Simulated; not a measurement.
YSb2 under changes of volume

One of the cells (28.748 Å³/atom); the others are scaled copies at fixed shape and fractional positions:

```
Sb Y
1.0
     1.80125   -3.18501    0.00000
     1.80125    3.18501    0.00000
     0.00000    0.00000    7.51645
Sb Y
2 1
Direct
  0.00000 0.50000 0.32623
  0.50000 0.00000 0.67376
  0.00000 0.00000 0.00000
```

The cell comes from a database or a generator and needn't be the stable form of this composition.

```yaml
Program: an electronic-structure code
Functional: PBE
Potentials_or_basis: built-in PAW
Cutoff: "420 eV (not typed: the program's choice for these potentials)"
k_mesh: 9 × 9 × 4
Occupations: fermi-dirac, width 0.05 eV
Spin: no spin polarisation
```

| volume (Å³/atom) | energy over the lowest point (meV/atom) | pressure (GPa) | largest force (eV/Å) |
| --- | --- | --- | --- |
| 27.023 | 17.36 | 3.6 | 0.103 |
| 27.598 | 7.06 | 2.2 | 0.042 |
| 28.173 | ? | ? | ? |
| 28.748 | 0.00 | -0.1 | 0.073 |
| 29.323 | 2.31 | -1.1 | 0.128 |
| 29.898 | 7.98 | -2.0 | 0.181 |
| 30.473 | 16.66 | -2.8 | 0.232 |

Problem. What does the run at 28.173 Å³/atom give?

Solution. Energy over the lowest point 1.44 meV/atom; pressure 1.0 GPa; largest force 0.017 eV/Å.

Worked out: A Birch-Murnaghan fit of order 3 (a polynomial in V^(-2/3)) to the other rows has its minimum at 28.67 Å³/atom with B0 = V·E''(V) = 53 GPa and B' = 4.5 at fixed shape and positions, which overstates the stiffness. It gives 1.44 meV/atom at 28.173 Å³/atom, against the run's 1.44, and -dE/dV = 1.0 GPa, against 1.0.

Energies are extrapolated to zero smearing.

Cost: 7 timed runs behind this (PBE single point; inputs of 3 atoms) took 5.8 to 8.1 s of wall time each (median 6.5 s), on 2 threads of Arm Neoverse V2. Launch command: `dft run input.yaml --threads 2 --pin off --max-ram 5120MiB --backend cpu --events-out ev --progress --plain --runs-dir out`. The hosts were shared, and the program was a development build.
